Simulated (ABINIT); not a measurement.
# Be (Im-3m) in ABINIT: a series of runs

One crystal, Be, is run at these levels: PBE+D3, BP86+D3(BJ), TB-mBJ, rSCAN; tasks: band structure, equation of state.

Everything below comes from runs of ABINIT 10.8.3 (patched build). Logs are shortened: lines on timing, memory, paths and dates and some standing lists are left out, and cuts for length are marked. The log counts tension as positive stress, the text compression.

### Step 1. Starting point

It takes space group Im-3m (No. 229, cubic). The conventional cell has a = 2.506 Å, b = 2.506 Å, c = 2.506 Å, α = 90.00°, β = 90.00°, γ = 90.00°. Be (site symmetry m-3m) is surrounded by 8 Be at 2.17 Å.

This isn't the form of Be at room conditions, which is hcp.

### Step 2. Band structure, PBE+D3, collinear spin, ferromagnetic start

run.abi

```
# Datasets: ground state, then fixed potential
ndtset 2

# Pseudopotentials
pp_dirpath "./"
pseudos "Be.LDA_PW-JTH.xml"

# Structure
structure "poscar:POSCAR"
natom 1

# Plane-wave basis
ecut 15.0
pawecutdg 30.0

# Exchange and correlation
ixc 11
vdw_xc 6

# Bands and occupations
occopt 4
tsmear 0.00367493

# Spin
nsppol 2
spinat
     0.0000000000     0.0000000000     0.5000000000
magconon 2
magcon_lambda 0.01

# SCF cycle
nstep 100

# Output
iomode 3
prtwf 0
prteig 0
prtebands 0
prtden1 1

# Dataset 1
kptopt1 1
ngkpt1 15 15 15
nshiftk1 1
shiftk1 0.0 0.0 0.0
nband1 6
tolvrs1 1.0e-9

# Dataset 2: bands along G-H-N-G-P-H
iscf2 -2
getden2 1
nband2 10
nbdbuf2 2
tolwfr2 1.0e-12
kptopt2 -5
ndivsm2 6
prteig2 1
prtvol2 -3
kptbounds2
     0.0000000000     0.0000000000     0.0000000000
     0.5000000000    -0.5000000000     0.5000000000
     0.0000000000     0.0000000000     0.5000000000
     0.0000000000     0.0000000000     0.0000000000
     0.2500000000     0.2500000000     0.2500000000
     0.5000000000    -0.5000000000     0.5000000000
```

POSCAR

```
Be
1.0
   -1.2531209513      1.2531209513      1.2531209513
    1.2531209513     -1.2531209513      1.2531209513
    1.2531209513      1.2531209513     -1.2531209513
Be
1
Direct
    0.0000000000      0.0000000000      0.0000000000  Be
```

Potentials or basis: JTH PAW LDA v2.0.

Run with:

```sh
$ abinit run.abi > log 2>&1
```

run.abo:

```text
.Version 10.8.3 of ABINIT
 DATASET    1 : space group Im -3 m (#229); Bravais cI (body-center cubic)
================================================================================
 Values of the parameters that define the memory need for DATASET  1.
     intxc =       0    ionmov =       0      iscf =      17    lmnmax =       8
     lnmax =       4     mgfft =      16  mpssoang =       2    mqgrid =    3001
     natom =       1  nloc_mem =       2    nspden =       2   nspinor =       1
    nsppol =       2      nsym =      48    n1xccc =       1    ntypat =       1
    occopt =       4   xclevel =       2
       mpw =         154          nfft =        4096          nkpt =         120
 PAW method is used; the additional fine FFT grid is defined by:
   mgfftf=        24    nfftf =     13824
================================================================================
================================================================================

 DATASET    2 : space group Im -3 m (#229); Bravais cI (body-center cubic)
================================================================================
 Values of the parameters that define the memory need for DATASET  2.
     intxc =       0    ionmov =       0      iscf =      -2    lmnmax =       8
     lnmax =       4     mgfft =      16  mpssoang =       2    mqgrid =    3001
     natom =       1  nloc_mem =       2    nspden =       2   nspinor =       1
    nsppol =       2      nsym =      48    n1xccc =       1    ntypat =       1
    occopt =       4   xclevel =       2
       mpw =         164          nfft =        4096          nkpt =          35
 PAW method is used; the additional fine FFT grid is defined by:
   mgfftf=        24    nfftf =     13824
================================================================================
================================================================================

--------------------------------------------------------------------------------
------------- Echo of variables that govern the present computation ------------
--------------------------------------------------------------------------------
 -outvars: echo values of preprocessed input variables --------
            acell      1.0000000000E+00  1.0000000000E+00  1.0000000000E+00 Bohr
              amu      9.01218200E+00
             ecut      1.50000000E+01 Hartree
           getden1          0
           getden2          1
             iscf1         17
             iscf2         -2
              ixc          11
           jdtset        1    2
           kptopt1          1
           kptopt2         -5
         kptrlatt       15    0    0      0   15    0      0    0   15
          kptrlen1     6.15238840E+01
          kptrlen2     3.00000000E+01
         magconon           2
            natom           1
            nband1          6
            nband2         10
           nbdbuf1          0
           nbdbuf2          2
           ndtset           2
           ndivsm1          0
           ndivsm2          6
            ngfft          16      16      16
          ngfftdg          24      24      24
             nkpt1        120
             nkpt2         35
           nspden           2
           nsppol           2
            nstep         100
             nsym          48
           ntypat           1
           occopt           4
        pawecutdg      3.00000000E+01 Hartree
         pawxcdev           0
        prtebands           0
           prteig1          0
           prteig2          1
           prtvol1          0
           prtvol2         -3
            prtwf           0
            rprim     -2.3680554006E+00  2.3680554006E+00  2.3680554006E+00
                       2.3680554006E+00 -2.3680554006E+00  2.3680554006E+00
                       2.3680554006E+00  2.3680554006E+00 -2.3680554006E+00
           shiftk1     0.00000000E+00  0.00000000E+00  0.00000000E+00
           shiftk2     5.00000000E-01  5.00000000E-01  5.00000000E-01
          spgroup         229
[... 44 lines left out ...]
   1.52233    1.52557
 kpt#   2, nband= 10, wtk=  1.00000, kpt=  0.0625 -0.0625  0.0625 (reduced coord)
  -3.42062   -0.13826    0.96718    0.96877    0.99477    1.33395    1.38120    1.38165
   1.44296    1.56866
 kpt#   3, nband= 10, wtk=  1.00000, kpt=  0.1250 -0.1250  0.1250 (reduced coord)
  -3.42061   -0.10785    0.86699    0.86819    0.96300    1.15589    1.37543    1.37596
   1.48401    1.68199
 kpt#   4, nband= 10, wtk=  1.00000, kpt=  0.1875 -0.1875  0.1875 (reduced coord)
  -3.42022   -0.05669    0.75147    0.75236    0.93542    1.00502    1.42292    1.42339
   1.55245    1.76734
 kpt#   5, nband= 10, wtk=  1.00000, kpt=  0.2500 -0.2500  0.2500 (reduced coord)
  -3.41960    0.01576    0.64585    0.64656    0.88150    0.92078    1.50729    1.50774
   1.51699    1.64824
 kpt#   6, nband= 10, wtk=  1.00000, kpt=  0.3125 -0.3125  0.3125 (reduced coord)
  -3.41935    0.10995    0.55971    0.56031    0.78543    0.91676    1.25933    1.62156
[... 73 lines left out ...]
 kpt#  31, nband= 10, wtk=  1.00000, kpt=  0.3571 -0.0714  0.3571 (reduced coord)
  -3.41967    0.25514    0.25842    0.49923    0.86025    1.26143    1.26449    1.38001
   1.84546    1.84662
 kpt#  32, nband= 10, wtk=  1.00000, kpt=  0.3929 -0.1786  0.3929 (reduced coord)
  -3.41955    0.28336    0.28664    0.48500    0.94527    1.05620    1.05935    1.44619
   1.87570    1.87681
 kpt#  33, nband= 10, wtk=  1.00000, kpt=  0.4286 -0.2857  0.4286 (reduced coord)
  -3.41891    0.33465    0.33794    0.46580    0.87580    0.87900    0.97168    1.62789
   1.92715    1.92820
 kpt#  34, nband= 10, wtk=  1.00000, kpt=  0.4643 -0.3929  0.4643 (reduced coord)
  -3.41862    0.40158    0.40487    0.45038    0.73077    0.73396    0.97490    1.86758
   1.99106    1.99192
 kpt#  35, nband= 10, wtk=  1.00000, kpt=  0.5000 -0.5000  0.5000 (reduced coord)
  -3.41980    0.44394    0.44570    0.44844    0.66106    0.66424    0.97403    2.02935
   2.03042    2.03065
 Eigenvalues (hartree) for nkpt=  35  k points, SPIN DOWN:
 kpt#   1, nband= 10, wtk=  1.00000, kpt=  0.0000  0.0000  0.0000 (reduced coord)
  -3.41660   -0.14754    1.01313    1.01313    1.01313    1.43073    1.43073    1.43073
   1.52386    1.52386
 kpt#   2, nband= 10, wtk=  1.00000, kpt=  0.0625 -0.0625  0.0625 (reduced coord)
  -3.41669   -0.13746    0.97172    0.97172    0.99752    1.33450    1.38243    1.38243
   1.44443    1.56790
 kpt#   3, nband= 10, wtk=  1.00000, kpt=  0.1250 -0.1250  0.1250 (reduced coord)
  -3.41668   -0.10705    0.87073    0.87073    0.96548    1.15641    1.37682    1.37682
   1.48551    1.68162
 kpt#   4, nband= 10, wtk=  1.00000, kpt=  0.1875 -0.1875  0.1875 (reduced coord)
  -3.41628   -0.05588    0.75463    0.75463    0.93767    1.00552    1.42448    1.42448
   1.55397    1.76850
 kpt#   5, nband= 10, wtk=  1.00000, kpt=  0.2500 -0.2500  0.2500 (reduced coord)
  -3.41567    0.01659    0.64866    0.64866    0.88201    0.92284    1.50897    1.50897
   1.51792    1.64977
 kpt#   6, nband= 10, wtk=  1.00000, kpt=  0.3125 -0.3125  0.3125 (reduced coord)
  -3.41542    0.11082    0.56232    0.56232    0.78592    0.91857    1.26043    1.62329
[... 74 lines left out ...]
  -3.41574    0.25746    0.25746    0.50222    0.86349    1.26346    1.26346    1.38206
   1.84743    1.84743
 kpt#  32, nband= 10, wtk=  1.00000, kpt=  0.3929 -0.1786  0.3929 (reduced coord)
  -3.41562    0.28573    0.28573    0.48820    0.94892    1.05812    1.05812    1.44769
   1.87763    1.87763
 kpt#  33, nband= 10, wtk=  1.00000, kpt=  0.4286 -0.2857  0.4286 (reduced coord)
  -3.41498    0.33711    0.33711    0.46920    0.87761    0.87761    0.97511    1.62948
   1.92900    1.92900
 kpt#  34, nband= 10, wtk=  1.00000, kpt=  0.4643 -0.3929  0.4643 (reduced coord)
  -3.41469    0.40426    0.40426    0.45392    0.73234    0.73234    0.97805    1.86942
   1.99269    1.99269
 kpt#  35, nband= 10, wtk=  1.00000, kpt=  0.5000 -0.5000  0.5000 (reduced coord)
  -3.41587    0.44810    0.44810    0.44810    0.66233    0.66233    0.97707    2.03144
   2.03144    2.03144

== END DATASET(S) ==============================================================
================================================================================

 -outvars: echo values of variables after computation  --------
            acell      1.0000000000E+00  1.0000000000E+00  1.0000000000E+00 Bohr
           etotal1    -1.4771070045E+01
            fcart1    -0.0000000000E+00 -0.0000000000E+00 -0.0000000000E+00
            rprim     -2.3680554006E+00  2.3680554006E+00  2.3680554006E+00
                       2.3680554006E+00 -2.3680554006E+00  2.3680554006E+00
                       2.3680554006E+00  2.3680554006E+00 -2.3680554006E+00
           strten1     5.8746922844E-04  5.8746922844E-04  5.8746922844E-04
                       0.0000000000E+00  0.0000000000E+00  0.0000000000E+00
 Calculation completed.
```

Run time: 7.7 s. Hardware: 1 thread of Arm Neoverse V1, shared host; peak memory 0.1 GiB.

What came out:

| Property | Result |
| --- | --- |
| Band gap on the k mesh | none (metal or under the smearing width) |
| Net moment | 0.02 μB per cell |
| Valence electrons inside the program's atomic spheres | Be 2.63 (radii [0.8505] Å) |

Levels at points of the mesh, in eV from the Fermi level:
Spin up:
```
           k point  band 2  band 3  band 4  band 5  band 6
(0.00, 0.00, 0.00)  -12.25   19.17   19.17   19.17   30.67
```
Spin down:
| k point | band 2 | band 3 | band 4 | band 5 |
| --- | --- | --- | --- | --- |
| (0.00, 0.00, 0.00) | -12.08 | 19.64 | 19.64 | 19.64 |

Caveat: the cutoff is too short for stress, so the log's stress isn't used; moments held by a penalty levels and stress carry it; the PAW data sets were made with another functional, which shifts forces and pressure a little; pairwise dispersion overbinds metals, which lowers pressure and volume.

### Step 3. Equation of state, BP86+D3(BJ), spin-orbit coupling, no magnetisation

run.abi

```
ndtset 7
getwfk -1
scalecart1 3*0.9795861087
scalecart2 3*0.9864848297
scalecart3 3*0.9932883884
scalecart4 3*1.0000000000
scalecart5 3*1.0066227096
scalecart6 3*1.0131594038
scalecart7 3*1.0196128224

pp_dirpath "./"
pseudos "Be.GGA_PBE-JTH.xml"

acell 2.1704691557 2.1704691557 2.1704691557 Angstrom
rprim
    -0.5773502692     0.5773502692     0.5773502692
     0.5773502692    -0.5773502692     0.5773502692
     0.5773502692     0.5773502692    -0.5773502692
ntypat 1
znucl 4
natom 1
typat 1
xred
     0.0000000000     0.0000000000     0.0000000000

ecut 15.0
pawecutdg 30.0

kptopt 4
ngkpt 15 15 15
nshiftk 1
shiftk 0.0 0.0 0.0

ixc -106132
vdw_xc 7
vdw_tol_3bt 1.0e-9

nband 12
occopt 5
tsmear 0.00099958

nspinor 2
nspden 1
pawspnorb 1

nstep 100
tolvrs 1.0e-9
nline 2

iomode 3
prtwf 1
prtden 0
prteig 0
prtebands 0
enunit 1
```

Potentials or basis: JTH PAW PBE v2.0.

Run with:

```sh
$ abinit run.abi > log 2>&1
```

Run time: 76 s. Hardware: 1 thread of Arm Neoverse V1, shared host; peak memory 0.11 GiB.

The run converged. Its results:

- Equilibrium volume: 6.97 Å³/atom (rough: see the caveat)
- Bulk modulus: 121 GPa (rough)

Energy against volume, from the lowest point:
```
volume (Å³/atom)  energy (meV/atom)
           7.399               0.00
           7.556               8.24
           7.714              18.18
           7.871              29.52
           8.029              44.01
           8.186              60.12
           8.343              76.83
```

Caveat: the cutoff is too short for stress, so the log's stress isn't used; pressures at fixed basis lie under the slope of the energies; the fit is doubtful: noisy points or a state that changes with volume; the minimum lies near or beyond the end of the volumes run; the PAW data sets were made with another functional, which shifts forces and pressure a little.

### Step 4. Band structure, TB-mBJ, collinear spin, random start

run.abi

```
# Datasets: ground state, then fixed potential
ndtset 2

# Pseudopotentials
pp_dirpath "./"
pseudos "Be.LDA_PW-JTH.xml"

# Structure
structure "poscar:POSCAR"
natom 1

# Plane-wave basis
ecut 25.0
pawecutdg 47.0

# Exchange and correlation
ixc -208012
usekden 1
pawxcdev 0

# Bands and occupations
occopt 4
tsmear 0.05 eV

# Spin
nsppol 2
spinat
     0.0000000000     0.0000000000    -0.1600000000

# SCF cycle
nstep 100
diemix 0.3
diemixmag 2.0
optforces 0
optstress 0

# Output
iomode 3
prtwf 0
prteig 0
prtebands 0
prtden1 1
prtkden1 1

# Dataset 1
kptopt1 1
ngkpt1 15 15 15
nshiftk1 1
shiftk1 0.0 0.0 0.0
nband1 6
tolvrs1 1.0e-7

# Dataset 2: bands along G-H-N-G-P-H
iscf2 -2
getden2 1
getkden2 1
nband2 10
nbdbuf2 2
tolwfr2 1.0e-12
kptopt2 -5
ndivsm2 5
prteig2 1
prtvol2 -3
kptbounds2
     0.0000000000     0.0000000000     0.0000000000
     0.5000000000    -0.5000000000     0.5000000000
     0.0000000000     0.0000000000     0.5000000000
     0.0000000000     0.0000000000     0.0000000000
     0.2500000000     0.2500000000     0.2500000000
     0.5000000000    -0.5000000000     0.5000000000
```

POSCAR is that of step 2.

Potentials or basis: JTH PAW LDA v2.0.

Run with:

```sh
$ abinit run.abi > log 2>&1
```

Wall time 2.6 min (1 thread of Arm Neoverse V1, shared host); peak memory 0.11 GiB.

It converged, with:

- Band gap on the k mesh: none (metal or under the smearing width)
- Net moment: 0.00 μB per cell
- Valence electrons inside the program's atomic spheres: Be 2.61 (radii [0.8505] Å)

Levels at the corners of the path, in eV from the Fermi level:
Spin up:
| point | band 2 | band 3 | band 4 | band 5 |
| --- | --- | --- | --- | --- |
| Γ | -12.21 | 19.56 | 19.56 | 19.56 |
| H | 4.20 | 4.20 | 4.20 | 9.74 |
| N | -5.13 | 0.48 | 12.52 | 15.56 |
| Γ | -12.21 | 19.56 | 19.56 | 19.56 |
| P | 0.70 | 0.70 | 0.70 | 9.39 |
| H | 4.20 | 4.20 | 4.20 | 9.74 |
Spin down:
```tsv
point	band 2	band 3	band 4	band 5	band 6
Γ	-12.21	19.56	19.56	19.56	31.25
H	4.20	4.20	4.20	9.74	9.74
N	-5.13	0.48	12.52	15.56	20.61
Γ	-12.21	19.56	19.56	19.56	31.25
P	0.70	0.70	0.70	9.39	36.55
H	4.20	4.20	4.20	9.74	9.74
```

Caveat: Libxc's GGAs can fail where the two spin gradients oppose each other; the constant c of TB-mBJ comes from the pseudo density here, which moves gaps by up to 0.3 eV between sets of potentials; the PAW data sets were made with another functional, which shifts forces and pressure a little.

### Step 5. Band structure, rSCAN (volume scaled by 0.8)

run.abi

```
ndtset 2

pp_dirpath "./"
pseudos "Be.GGA_PBE-JTH.xml"

structure "poscar:POSCAR"
natom 1
chkprim 0
chksymtnons 0
tolsym 1.0e-6

ecut 489.804952 eV
pawecutdg 36.0

ixc -493494
usekden 1
pawxcdev 0

occopt 7
tsmear 0.1 eV

nstep 100

iomode 3
prtwf 0
prteig 0
prtebands 0
prtden1 1
prtkden1 1
prtvha1 1
prtvclmb1 1
prtpot1 1

kptopt1 1
ngkpt1 15 15 15
nshiftk1 1
shiftk1 0.0 0.0 0.0
nband1 6
tolvrs1 1.0e-7

iscf2 -2
getden2 1
getkden2 1
nband2 10
nbdbuf2 2
tolwfr2 1.0e-12
kptopt2 -5
ndivsm2 8
prteig2 1
kptbounds2
     0.0000000000     0.0000000000     0.0000000000
     0.5000000000    -0.5000000000     0.5000000000
     0.0000000000     0.0000000000     0.5000000000
     0.0000000000     0.0000000000     0.0000000000
     0.2500000000     0.2500000000     0.2500000000
     0.5000000000    -0.5000000000     0.5000000000
```

POSCAR

```
Be
1.0
   -1.1632944429      1.1632944429      1.1632944429
    1.1632944429     -1.1632944429      1.1632944429
    1.1632944429      1.1632944429     -1.1632944429
Be
1
Direct
    0.0000000000      0.0000000000      0.0000000000  Be
```

Potentials or basis: JTH PAW PBE v2.0.

Run with:

```sh
$ abinit run.abi > log 2>&1
```

It took 13 s on 1 thread of Arm Neoverse V1, shared host; peak memory 0.11 GiB.

Results (log left out):

```yaml
Free_energy: -402.3121 eV
Band_gap_on_the_k_mesh: none (metal or under the smearing width)
Valence_electrons_inside_the_program's_atomic_spheres: Be 2.76 (radii [0.8505] Å)
```

Levels at the corners of the path, in eV from the Fermi level:
```
point  band 2  band 3  band 4  band 5
    Γ  -14.33   25.14   25.14   25.14
    H    5.36    5.36    5.36   11.47
    N   -6.33    1.26   15.98   19.71
    Γ  -14.33   25.14   25.14   25.14
    P    0.84    0.84    0.84   13.38
    H    5.36    5.36    5.36   11.47
```

Caveat: the cutoff is too short for stress, so the log's stress isn't used; the PAW data sets were made with another functional, which shifts forces and pressure a little.

### Step 6. The reference run

An earlier run on the cell as given: functional PBE; potentials or basis JTH PAW PBE v2.0; cutoff 408 eV; k mesh 15 × 15 × 15; occupations fermi-dirac, width 0.05 eV; no spin polarisation.

- Band gap on the k mesh: none (metal or under the smearing width)
- Valence electrons inside the program's atomic spheres: Be 2.63 (radii [0.8505] Å)

### Step 7. Overview

| task | level | potentials or basis | spin | cell | cutoff (eV) | smearing | fine-grid cutoff | moment constraint | constraint weight | line searches a band (nline) | three-body term of D3 | other keys | gap on the mesh (eV) | moment (μB) |
| --- | --- | --- | --- | --- | --- | --- | --- | --- | --- | --- | --- | --- | --- | --- |
| band structure | PBE+D3 | JTH PAW LDA v2.0 | collinear, ferromagnetic start | as given | 408 | cold (ABINIT) 0.1 eV | 816.342 eV | 2 | 0.01 | - | - | - | none | 0.02 |
| equation of state | BP86+D3(BJ) | JTH PAW PBE v2.0 | SOC, no magnetisation | as given | 408 | cold-b (ABINIT) 0.0272 eV | 816.342 eV | - | - | 2 | yes | nline = 2; width = 0.0272; vdw3 = yes | - | - |
| band structure | TB-mBJ | JTH PAW LDA v2.0 | collinear, random start | as given | 680 | cold (ABINIT) 0.05 eV | 1278.94 eV | - | - | - | - | diemixmag = 2 | none | 0.00 |
| band structure | rSCAN | JTH PAW PBE v2.0 | off | volume scaled by 0.8 | 490 | gaussian 0.1 eV | 979.61 eV | - | - | - | - | - | none | - |
| single point | PBE | JTH PAW PBE v2.0 | off | as given | 408 | fermi-dirac 0.05 eV | 816.342 eV | - | - | - | - | - | none | - |

Alike in all rows: k mesh 15 × 15 × 15.

Caveats: the PAW data sets were made with another functional, which shifts forces and pressure a little (some runs); moments held by a penalty levels and stress carry it (some runs); pairwise dispersion overbinds metals, which lowers pressure and volume (some runs); pressures at fixed basis lie under the slope of the energies (some runs); the fit is doubtful: noisy points or a state that changes with volume (some runs); the minimum lies near or beyond the end of the volumes run (some runs); Libxc's GGAs can fail where the two spin gradients oppose each other (some runs).

Absolute energies hang on the potentials; compare differences alone.
